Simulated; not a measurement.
Geometry optimisation: input, command and trajectory.

```yaml
crystal:
  lattice:
    - [-3.0003545381, 3.0586295118, 3.9975655899]
    - [3.0003545381, -3.0586295118, 3.9975655899]
    - [3.0003545381, 3.0586295118, -3.9975655899]
  atoms:
    - { symbol: Co, position: [0.119815, 0.869815, 0.25], spin: 2.47 }
    - { symbol: Co, position: [0.880185, 0.130185, 0.75], spin: 2.47 }
    - { symbol: Co, position: [0.5, 0.5, 0.5] }
    - { symbol: Co, position: [0.5, 0.0, 0.0] }
    - { symbol: Co, position: [0.0, 0.5, 0.5] }
    - { symbol: Co, position: [0.5, 0.5, 0.0] }
    - { symbol: O, position: [0.718294, 0.7352585, 0.9830355] }
    - { symbol: O, position: [0.7388855, 0.719153, 0.4802675] }
    - { symbol: O, position: [0.2611145, 0.741382, 0.9802675] }
    - { symbol: O, position: [0.2611145, 0.280847, 0.5197325] }
    - { symbol: O, position: [0.252223, 0.7352585, 0.5169645] }
    - { symbol: O, position: [0.7388855, 0.258618, 0.0197325] }
    - { symbol: O, position: [0.281706, 0.2647415, 0.0169645] }
    - { symbol: O, position: [0.747777, 0.2647415, 0.4830355] }
basis:
  ecutwfc: 420
kpoints:
  mp_grid: { grid: [4, 4, 4] }
hamiltonian:
  xc: pbe
scf:
  occupations: { method: gaussian, width: 0.1 }
  lower_state_search: "off"
output:
  forces: true
  stress: true
  eigenvalues: true
  populations: true
magnetization:
  spin_polarized: true
relax:
  adjacent_minimum: "off"
  f_tol: 0.04
  max_steps: 70
  cell: { stress_tol: 0.4 }
```

```bash
dft run input.yaml --threads 4 --pin off --max-ram 8192MiB --backend cpu --events-out ev --progress --plain --runs-dir out
```

The calculation used an electronic-structure code, DFT PBE, scalar-relativistic, plane waves, PAW.

Of 7 frames 7 are shown, positions in Å and forces in eV/Å; the SCF threshold varies from step to step. Steps run on the plane waves of an earlier cell, with a Pulay correction in the pressure. The basis is chosen afresh for the last frame, the zero of the energies, and at times for earlier ones too; energy and pressure step there, also at an unchanged geometry. Here that happened at step 5 (3 meV/atom, -0.4 GPa); the frames before carry an error of that size.

```xyz
14
Lattice="-3.0004 3.0586 3.9976 3.0004 -3.0586 3.9976 3.0004 3.0586 -3.9976" Properties=species:S:1:pos:R:3:forces:R:3 pbc="T T T" step=1 free_energy_over_end_meV_per_atom=101.58 pressure_GPa=-16.01
Co    3.0004   -1.5293    2.9567    0.0000    0.0000    0.1819
Co    0.0000    4.5879    1.0408    0.0000    0.0000   -0.1819
Co    1.5002    1.5293    1.9988    0.0000    0.0000    0.0000
Co   -1.5002    1.5293    1.9988    0.0000    0.0000    0.0000
Co    3.0004    0.0000    0.0000    0.0000    0.0000    0.0000
Co    0.0000    0.0000    3.9976    0.0000    0.0000    0.0000
O     3.0004    2.9549    1.8809    0.0000   -1.1429    0.2688
O     1.3818    1.5293    3.9087   -0.8548    0.0000   -0.0095
O     4.3821    1.5293    0.0889   -0.8548    0.0000    0.0095
O     1.6186    1.5293    0.0889    0.8548    0.0000    0.0095
O     3.0004    0.1038    1.8809    0.0000    1.1429    0.2688
O    -1.3818    1.5293    3.9087    0.8548    0.0000   -0.0095
O     0.0000    0.1038    2.1166    0.0000    1.1429   -0.2688
O     0.0000    2.9549    2.1166    0.0000   -1.1429   -0.2688
14
Lattice="-2.9509 2.9620 3.9867 2.9509 -2.9620 3.9867 2.9509 2.9620 -3.9867" Properties=species:S:1:pos:R:3:forces:R:3 pbc="T T T" step=2 free_energy_over_end_meV_per_atom=33.63 pressure_GPa=-8.55
Co    2.9509   -1.4810    2.9660    0.0000    0.0000    0.1452
Co    0.0000    4.4431    1.0206    0.0000    0.0000   -0.1452
Co    1.4755    1.4810    1.9933    0.0000    0.0000    0.0000
Co   -1.4755    1.4810    1.9933    0.0000    0.0000    0.0000
Co    2.9509    0.0000    0.0000    0.0000    0.0000    0.0000
Co    0.0000    0.0000    3.9867    0.0000    0.0000    0.0000
O     2.9509    2.8388    1.8800    0.0000   -0.8383    0.3121
O     1.3484    1.4810    3.8923   -0.6792    0.0000    0.1271
O     4.2993    1.4810    0.0944   -0.6792    0.0000   -0.1271
O     1.6025    1.4810    0.0944    0.6792    0.0000   -0.1271
O     2.9509    0.1233    1.8800    0.0000    0.8383    0.3121
O    -1.3484    1.4810    3.8923    0.6792    0.0000    0.1271
O     0.0000    0.1233    2.1066    0.0000    0.8383   -0.3121
O     0.0000    2.8388    2.1066    0.0000   -0.8383   -0.3121
14
Lattice="-2.8358 2.8144 4.0614 2.8358 -2.8144 4.0614 2.8358 2.8144 -4.0614" Properties=species:S:1:pos:R:3:forces:R:3 pbc="T T T" step=3 free_energy_over_end_meV_per_atom=7.98 pressure_GPa=7.38
Co    2.8358   -1.4072    3.0543    0.0000    0.0000   -0.0592
Co    0.0000    4.2216    1.0070    0.0000    0.0000    0.0592
Co    1.4179    1.4072    2.0307    0.0000    0.0000    0.0000
Co   -1.4179    1.4072    2.0307    0.0000    0.0000    0.0000
Co    2.8358    0.0000    0.0000    0.0000    0.0000    0.0000
Co    0.0000    0.0000    4.0614    0.0000    0.0000    0.0000
O     2.8358    2.6473    1.9299    0.0000    0.7238   -0.0320
O     1.2580    1.4072    3.9583    0.5208    0.0000   -0.0230
O     4.0939    1.4072    0.1030    0.5208    0.0000    0.0230
O     1.5778    1.4072    0.1030   -0.5208    0.0000    0.0230
O     2.8358    0.1672    1.9299    0.0000   -0.7238   -0.0320
O    -1.2580    1.4072    3.9583   -0.5208    0.0000   -0.0230
O     0.0000    0.1672    2.1314    0.0000   -0.7238    0.0320
O     0.0000    2.6473    2.1314    0.0000    0.7238    0.0320
14
Lattice="-2.8678 2.8732 4.0449 2.8678 -2.8732 4.0449 2.8678 2.8732 -4.0449" Properties=species:S:1:pos:R:3:forces:R:3 pbc="T T T" step=4 free_energy_over_end_meV_per_atom=-2.49 pressure_GPa=-0.09
Co    2.8678   -1.4366    3.0316    0.0000    0.0000    0.0001
Co    0.0000    4.3098    1.0134    0.0000    0.0000   -0.0001
Co    1.4339    1.4366    2.0225    0.0000    0.0000    0.0000
Co   -1.4339    1.4366    2.0225    0.0000    0.0000    0.0000
Co    2.8678    0.0000    0.0000    0.0000    0.0000    0.0000
Co    0.0000    0.0000    4.0449    0.0000    0.0000    0.0000
O     2.8678    2.7219    1.9221    0.0000    0.0158   -0.0138
O     1.2844    1.4366    3.9444   -0.0058    0.0000   -0.0046
O     4.1522    1.4366    0.1005   -0.0058    0.0000    0.0046
O     1.5834    1.4366    0.1005    0.0058    0.0000    0.0046
O     2.8678    0.1513    1.9221    0.0000   -0.0158   -0.0138
O    -1.2844    1.4366    3.9444    0.0058    0.0000   -0.0046
O     0.0000    0.1513    2.1228    0.0000   -0.0158    0.0138
O     0.0000    2.7219    2.1228    0.0000    0.0158    0.0138
14
Lattice="-2.8678 2.8732 4.0449 2.8678 -2.8732 4.0449 2.8678 2.8732 -4.0449" Properties=species:S:1:pos:R:3:forces:R:3 pbc="T T T" step=5 free_energy_over_end_meV_per_atom=0.05 pressure_GPa=-0.54
Co    2.8678   -1.4366    3.0316    0.0000    0.0000    0.0000
Co    0.0000    4.3098    1.0134    0.0000    0.0000    0.0000
Co    1.4339    1.4366    2.0225    0.0000    0.0000    0.0000
Co   -1.4339    1.4366    2.0225    0.0000    0.0000    0.0000
Co    2.8678    0.0000    0.0000    0.0000    0.0000    0.0000
Co    0.0000    0.0000    4.0449    0.0000    0.0000    0.0000
O     2.8678    2.7219    1.9221    0.0000    0.0166   -0.0143
O     1.2844    1.4366    3.9444   -0.0052    0.0000   -0.0050
O     4.1522    1.4366    0.1005   -0.0052    0.0000    0.0050
O     1.5834    1.4366    0.1005    0.0052    0.0000    0.0050
O     2.8678    0.1513    1.9221    0.0000   -0.0166   -0.0143
O    -1.2844    1.4366    3.9444    0.0052    0.0000   -0.0050
O     0.0000    0.1513    2.1228    0.0000   -0.0166    0.0143
O     0.0000    2.7219    2.1228    0.0000    0.0166    0.0143
14
Lattice="-2.8641 2.8646 4.0512 2.8641 -2.8646 4.0512 2.8641 2.8646 -4.0512" Properties=species:S:1:pos:R:3:forces:R:3 pbc="T T T" step=6 free_energy_over_end_meV_per_atom=-0.17 pressure_GPa=0.03
Co    2.8641   -1.4323    3.0384    0.0000    0.0000   -0.0004
Co    0.0000    4.2968    1.0129    0.0000    0.0000    0.0004
Co    1.4320    1.4323    2.0256    0.0000    0.0000    0.0000
Co   -1.4320    1.4323    2.0256    0.0000    0.0000    0.0000
Co    2.8641    0.0000    0.0000    0.0000    0.0000    0.0000
Co    0.0000    0.0000    4.0512    0.0000    0.0000    0.0000
O     2.8641    2.7180    1.9216    0.0000   -0.0075   -0.0030
O     1.2854    1.4323    3.9473   -0.0068    0.0000   -0.0034
O     4.1495    1.4323    0.1040   -0.0068    0.0000    0.0034
O     1.5787    1.4323    0.1040    0.0068    0.0000    0.0034
O     2.8641    0.1466    1.9216    0.0000    0.0075   -0.0030
O    -1.2854    1.4323    3.9473    0.0068    0.0000   -0.0034
O     0.0000    0.1466    2.1296    0.0000    0.0075    0.0030
O     0.0000    2.7180    2.1296    0.0000   -0.0075    0.0030
14
Lattice="-2.8641 2.8646 4.0512 2.8641 -2.8646 4.0512 2.8641 2.8646 -4.0512" Properties=species:S:1:pos:R:3:forces:R:3 pbc="T T T" step=7 free_energy_over_end_meV_per_atom=0.00 pressure_GPa=0.02
Co    2.8641   -1.4323    3.0384    0.0000    0.0000   -0.0007
Co    0.0000    4.2968    1.0129    0.0000    0.0000    0.0007
Co    1.4320    1.4323    2.0256    0.0000    0.0000    0.0000
Co   -1.4320    1.4323    2.0256    0.0000    0.0000    0.0000
Co    2.8641    0.0000    0.0000    0.0000    0.0000    0.0000
Co    0.0000    0.0000    4.0512    0.0000    0.0000    0.0000
O     2.8641    2.7180    1.9216    0.0000   -0.0072   -0.0030
O     1.2854    1.4323    3.9473   -0.0066    0.0000   -0.0033
O     4.1495    1.4323    0.1040   -0.0066    0.0000    0.0033
O     1.5787    1.4323    0.1040    0.0066    0.0000    0.0033
O     2.8641    0.1466    1.9216    0.0000    0.0072   -0.0030
O    -1.2854    1.4323    3.9473    0.0066    0.0000   -0.0033
O     0.0000    0.1466    2.1296    0.0000    0.0072    0.0030
O     0.0000    2.7180    2.1296    0.0000   -0.0072    0.0030
```

It took 79 s on 4 threads of Arm Neoverse V2 (shared host), peak memory 0.84 GiB.

The k mesh is coarse. Moments started parallel, and an antiferromagnetic order may lie lower.